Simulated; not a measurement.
**RbCrO₃F — ⁵³Cr nuclear quadrupole resonance**

Cell: a Materials Project structure (computed, not necessarily an observed phase), atoms as given.

Space group P2_12_12_1 (No. 19); a = 7.1350, b = 7.8289, c = 8.1156 Å.

```
site  Wyckoff  site symmetry       x       y       z
  Rb       4a              1  0.2497  0.8983  0.6288
  Cr       4a              1  0.2445  0.3983  0.6203
  O9       4a              1  0.2441  0.2667  0.4656
 O13       4a              1  0.2460  0.2906  0.7917
 O17       4a              1  0.0596  0.5195  0.6141
   F       4a              1  0.9511  0.9682  0.3860
```

One atom of each set is listed.

All values are calculated (DFT, PBE, plane waves and PAW, scalar-relativistic, 420 eV cutoff, Γ-centred 3×3×3 k-points, Fermi–Dirac smearing 0.02 eV), not measured.

⁵³Cr: I = 3/2, Q = -150.0 mb (year-2017 value). Static lattice, zero field.

Problem. Predict the zero-field ⁵³Cr lines of each site.

Solution. For I = 3/2 there is one line, ν = (|C_Q|/2)(1 + η²/3)^½.

```json
{"site": "Cr", "atoms": "4", "V_zz (10²¹ V/m²)": "5.40", "C_Q (MHz)": "-19.6", "η": "0.08", "line frequencies (MHz)": "9.81"}
```

At Cr V_zz points along its one bond to F (within 4°).

The largest force is 0.7 eV/Å, so the atoms aren't at the calculated equilibrium and relaxing them would move these values.

Hardware: 1 thread of Arm Neoverse V2 (aarch64; 8 cores open to the job, memory cap 2.5 GiB, no GPU), a shared host with a load of 0.2 a core. Wall time 70 s, CPU time 70 s, peak memory 0.82 GiB.
